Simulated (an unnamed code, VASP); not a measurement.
Given: the input of a run of the unnamed code on TaAs.

The input input.yaml:

```yaml
crystal:
  lattice:
    - [-1.6866644514, 1.6866644514, 5.7481540155]
    - [1.6866644514, -1.6866644514, 5.7481540155]
    - [1.6866644514, 1.6866644514, -5.7481540155]
  atoms:
    - { symbol: Ta, position: [0.4999673, 0.4999673, 0.0] }
    - { symbol: Ta, position: [0.2499673, 0.7499673, 0.5] }
    - { symbol: As, position: [0.08263212, 0.08263212, 0.0] }
    - { symbol: As, position: [0.83263212, 0.33263212, 0.5] }
hamiltonian:
  xc: pbe
  pseudopotentials: { kind: paw }
kpoints:
  mp_grid: { grid: [11, 11, 11] }
scf:
  occupations: { method: fermi_dirac, width: 0.05 }
output:
  forces: true
  stress: true
  eigenvalues: true
```

Potentials or basis: unnamed-code PAW.

Run with:

```sh
$ dft run input.yaml --threads 1 --pin off --max-ram 3584MiB --backend cpu --events-out ev --progress --plain --runs-dir out
```

Set up the same calculation for VASP 6.6.1. Potentials there: VASP PAW PBE potentials, release 64 (Ta_pv, As).

As run (the cutoff follows the program's own potentials):

The input INCAR:

```
SYSTEM = TaAs
PREC     = Accurate       ! precision mode
ENCUT    = 520            ! plane-wave cutoff, eV
EDIFF    = 1E-7           ! SCF threshold, eV
ISMEAR   = -1             ! smearing method
SIGMA    = 0.05           ! smearing width, eV
LREAL    = .FALSE.        ! projectors in reciprocal space
LASPH    = .TRUE.         ! aspherical terms in the spheres
NELM     = 80             ! most SCF steps
ALGO     = Normal         ! electronic algorithm
ISIF     = 2              ! what is computed and relaxed
LWAVE    = .FALSE.        ! write WAVECAR
LCHARG   = .FALSE.        ! write CHGCAR
GGA      = PE             ! functional
NBANDS   = 24             ! bands
```

Contents of KPOINTS:

```
regular mesh
0
G
  11 11 11
  0 0 0
```

File POSCAR:

```
TaAs
1.0
   -1.6866644514      1.6866644514      5.7481540155
    1.6866644514     -1.6866644514      5.7481540155
    1.6866644514      1.6866644514     -5.7481540155
Ta As
2 2
Direct
    0.4999673000      0.4999673000      0.0000000000
    0.2499673000      0.7499673000      0.5000000000
    0.0826321200      0.0826321200      0.0000000000
    0.8326321200      0.3326321200      0.5000000000
```

Potentials or basis: VASP PAW PBE potentials, release 64 (Ta_pv, As).

The run is started by

```bash
$ cat potpaw_PBE.64/Ta_pv/POTCAR potpaw_PBE.64/As/POTCAR > POTCAR
$ mpirun -np 1 vasp_std > vasp.out
```

Both were run:

|  | VASP | unnamed code | unnamed code less VASP |
| --- | --- | --- | --- |
| gap on the k mesh at the Fermi level (eV) | none | none | - |
| pressure (GPa) | 16.0 | 15.3 | -0.66 |
| largest component of the traceless stress (GPa) | 2.06 | 1.96 | -0.098 |
| rms of the force components (eV/Å) | 0.036 | 0.034 | -0.0013 |

Atom by atom the forces differ by 0.001 eV/Å (rms over components). A gap of «none» marks a metal or a gap that the smearing closes. The two sets of potentials don't hold the same shells in valence.

Spin-orbit coupling is left out, which matters for the levels of Ta.

Time and hardware:

- unnamed code: 34 s of wall time on 1 thread of an Intel Xeon at 2.3 GHz, started by `dft run input.yaml --threads 1 --pin off --max-ram 3584MiB --backend cpu --events-out ev --progress --plain --runs-dir out`.

Each run was timed once on a shared host, so it is rough. A run may also have computed things that aren't shown. The unnamed code was a development build. These times show the scale of the cost.
